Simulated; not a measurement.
# MnGa4: tests of the settings

An exercise on one series of results from a longer session: the logs are not shown, and one member is left open.

Program: an electronic-structure code. Level of theory: DFT PBEsol, scalar-relativistic, plane waves, PAW for the base; runs at other levels say so in their headings and inputs. These are calculated values, not measurements.

1 further run of the same task is left out (set aside as unsound or not needed). Runs told in other sessions of the task aren't counted.

**The system as given**

The structure is cubic, space group Im-3m (No. 229). The conventional cell has a = 5.544 Å, b = 5.544 Å, c = 5.544 Å, α = 90.00°, β = 90.00°, γ = 90.00°. Mn (site symmetry m-3m) has 8 Ga at 2.40 Å in its first shell of neighbours. Around Ga (site symmetry -3m) lie 2 Mn at 2.40 Å.

Coordinates:

```cif
data_structure
_symmetry_space_group_name_H-M 'Im-3m'
_symmetry_Int_Tables_number 229
_cell_length_a 5.5437
_cell_length_b 5.5437
_cell_length_c 5.5437
_cell_angle_alpha 90.000
_cell_angle_beta 90.000
_cell_angle_gamma 90.000
_cell_volume 170.38
loop_
_atom_site_label
_atom_site_type_symbol
_atom_site_symmetry_multiplicity
_atom_site_Wyckoff_symbol
_atom_site_fract_x
_atom_site_fract_y
_atom_site_fract_z
_atom_site_occupancy
Mn1 Mn 2 a 0.00000 0.00000 0.00000 1
Ga1 Ga 8 c 0.25000 0.25000 0.75000 1
```

Source of the structure: the Materials Project (structure only). It is taken as it stands there.

**The base run, which the others are set against**

File input.yaml:

```yaml
crystal:
  lattice:
    - [-2.77186439, 2.77186439, 2.77186439]
    - [2.77186439, -2.77186439, 2.77186439]
    - [2.77186439, 2.77186439, -2.77186439]
  atoms:
    - { symbol: Mn, position: [0.0, 0.0, 0.0], spin: 0.59 }
    - { symbol: Ga, position: [0.0, 0.0, 0.5] }
    - { symbol: Ga, position: [0.0, 0.5, 0.0] }
    - { symbol: Ga, position: [0.5, 0.0, 0.0] }
    - { symbol: Ga, position: [0.5, 0.5, 0.5] }
basis:
  ecutwfc: 420
kpoints:
  mp_grid: { grid: [10, 10, 10] }
hamiltonian:
  xc: pbesol
scf:
  occupations: { method: gaussian, width: 0.1 }
output:
  forces: true
  stress: true
  eigenvalues: true
  populations: true
  write_density: true
  write_potential: true
  elf: true
  volumetric_format: npy
magnetization:
  spin_polarized: true
```

Its results, from an earlier run: -3768.5026 eV/atom at zero smearing, pressure -1.85 GPa, largest force 0.000 eV/Å, no gap on the mesh, site moments Mn +0.59 μB, in 12 SCF cycles and 24 s.

Set-up of the first run:

File input.yaml:

```yaml
crystal:
  lattice:
    - [-2.77186439, 2.77186439, 2.77186439]
    - [2.77186439, -2.77186439, 2.77186439]
    - [2.77186439, 2.77186439, -2.77186439]
  atoms:
    - { symbol: Mn, position: [0.0, 0.0, 0.0], spin: 0.65 }
    - { symbol: Ga, position: [0.0, 0.0, 0.5] }
    - { symbol: Ga, position: [0.0, 0.5, 0.0] }
    - { symbol: Ga, position: [0.5, 0.0, 0.0] }
    - { symbol: Ga, position: [0.5, 0.5, 0.5] }
basis:
  ecutwfc: 420
kpoints:
  mp_grid: { grid: [10, 10, 10] }
hamiltonian:
  xc: lda
scf:
  occupations: { method: gaussian, width: 0.1 }
output:
  forces: true
  stress: true
  eigenvalues: true
  populations: true
magnetization:
  spin_polarized: true
relax:
  adjacent_minimum: "off"
  f_tol: 0.01
  max_steps: 60
  cell: { stress_tol: 0.05 }
```

The run is started by

```console
$ dft run input.yaml --threads 1 --pin off --max-ram 2560MiB --backend cpu --events-out ev --progress --plain --runs-dir out
```

Steps of the session up to this table: Relaxing with functional LDA; Relaxation, functional: PBEsol; Relaxing with functional PBE; Relaxing with functional r2SCAN.

One of the session's tables, all rows but one given; the rest of the session is left out.

It belongs to the step «The sweep of the functional of a full relaxation side by side». 

| functional | a (Å) | volume (Å³/atom) |
| --- | --- | --- |
| LDA | 5.449 | 16.18 |
| PBEsol | 5.510 | 16.72 |
| PBE | 5.596 | 17.53 |
| r2SCAN | ? | ? |

Q: Estimate the row for r2SCAN from the others.

The run gave: a (Å): 5.546; volume (Å³/atom): 17.06. In the column «a (Å)» it lies between PBEsol (5.510) and PBE (5.596).

Caveats from the session: The magnetic state reached may not be the lowest one.

Wall times with 5 atoms in the input, where recorded: PBEsol single point, 28 s; PBEsol cell relaxation, 81 s; PBE cell relaxation, 84 s; LDA cell relaxation, 1.7 min; r2SCAN cell relaxation, 2.2 min. They ran on one thread of Intel Xeon Platinum 8375C (Ice Lake) or Intel Xeon Platinum 8488C (Sapphire Rapids). The times give a sense of scale, and aren't a controlled comparison. The hosts were shared with other jobs. The program was a development build.
